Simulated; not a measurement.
Runs of the program on ScF3. It takes space group Pm-3m (No. 221, cubic). The conventional cell has a = 4.012 Å, b = 4.012 Å, c = 4.012 Å, α = 90.00°, β = 90.00°, γ = 90.00°. Sc (site symmetry m-3m) has 6 F at 2.01 Å as nearest neighbours. Around F (site symmetry 4/mmm) lie 2 Sc at 2.01 Å.

```tsv
task	level	cell	smearing	points for each segment of the path	gap on the mesh (eV)	pressure (GPa)
band structure	PBEsol	as given	fermi-dirac 0.05 eV	14	6.32	0.6
band structure	LDA	as given	fermi-dirac 0.05 eV	14	(b)	(a)
relaxation of cell and atoms	PBE	relaxed	fermi-dirac 0.05 eV	-	6.17	0.0
band structure	PBE	as given	fermi-dirac 0.05 eV	14	6.37	3.7
single point	PBE	as given	gaussian 0.011 eV	-	6.37	3.7
```

Alike in all rows: potentials or basis built-in PAW; no spin polarisation; k mesh 7 × 7 × 7; cutoff (eV) 420.

Q: Estimate the missing entries.

A: (a) -3.0; (b) 6.24.

Caveats: the PAW data sets come from PBE, with cores solved anew for the run's functional, which leaves a small shift of forces and pressure (some runs); odd divisions of the mesh miss points on the zone boundary, where band edges often lie, so the gap on the mesh can be too wide (some runs); the plane-wave basis is chosen anew once the cell has moved, so the energies of steps on either side of that aren't comparable (some runs).

A k mesh can miss the band edges.

Wall-clock times with 4 atoms in the input: PBE single point, 1.6 s; LDA band structure, 2.4 s; PBE band structure, 3.4 s; PBEsol band structure, 3.4 s; PBE cell relaxation, 11 s. They ran on 2 threads of Intel Xeon at 2.7 GHz. This isn't a like-for-like benchmark. The hosts were shared with other jobs. The program was a development build.
